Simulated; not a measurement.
The system is CaNi2.

```
Ni Ca
1.0
     0.00000    3.56266    3.56266
     3.56266    0.00000    3.56266
     3.56266    3.56266    0.00000
Ni Ca
4 2
Direct
  0.12500 0.12500 0.62500
  0.12500 0.62500 0.12500
  0.62500 0.12500 0.12500
  0.12500 0.12500 0.12500
  0.75000 0.75000 0.75000
  0.50000 0.50000 0.50000
```

The cell is a database's computed one.

```yaml
Program: an electronic-structure code
Task: single point
Functional: PBE
Potentials_or_basis: all-electron LAPW, scalar-relativistic
Cutoff: 301 eV (chosen from the basis error)
Basis_error_allowed: 0.001 eV/atom
k_mesh: 7 × 7 × 7
Occupations: fermi-dirac, width 0.05 eV
Spin: collinear spin, ferromagnetic start
Starting_moments: "[1.0, 1.0, 1.0, 1.0, 0.0, 0.0] μB"
```

On this cell: pressure 2.9 GPa; largest force zero by symmetry; net moment 0.00 μB per cell; band gap on the k mesh none (metal or under the smearing width).

The same run follows on a disturbed copy (atoms moved at random, drawn with an rms of 0.05 Å):

```
Ni Ca
1.0
     0.00000    3.56266    3.56266
     3.56266    0.00000    3.56266
     3.56266    3.56266    0.00000
Ni Ca
4 2
Direct
  0.12181 0.12687 0.62665
  0.13053 0.63066 0.12672
  0.61998 0.11807 0.13335
  0.12003 0.12028 0.13217
  0.75571 0.75250 0.74682
  0.50300 0.50275 0.49872
```

Task: What does the disturbed cell give?

Result: The energy (extrapolated to zero smearing) moves by +3.8 meV/atom; pressure 3.0 GPa; largest force 0.345 eV/Å; net moment 0.00 μB per cell; band gap on the k mesh none (metal or under the smearing width).

Forces in eV/Å, atoms in the order of the input:
```
Ni   0.040  0.085  0.025
Ni  -0.202 -0.077 -0.268
Ni   0.049 -0.098  0.250
Ni   0.038 -0.049  0.285
Ca   0.073  0.056 -0.182
Ca   0.002  0.083 -0.109
```

Stress tensor (GPa, compression positive):
```
 3.08 -0.02  0.06
-0.02  2.97  0.02
 0.06  0.02  3.09
```

Caveats: the starting moments weren't kept.

Of two timed runs behind this (PBE single point; inputs of 6 atoms), the shorter took 26 s of wall time and the longer 7.2 min, on 4 threads of Intel Xeon Platinum 8375C (Ice Lake). Launch command: `dft run input.yaml --threads 4 --pin off --max-ram 14336MiB --backend cpu --events-out ev --progress --plain --runs-dir out`. The hosts were shared, so the times are rough. The program was a development build.
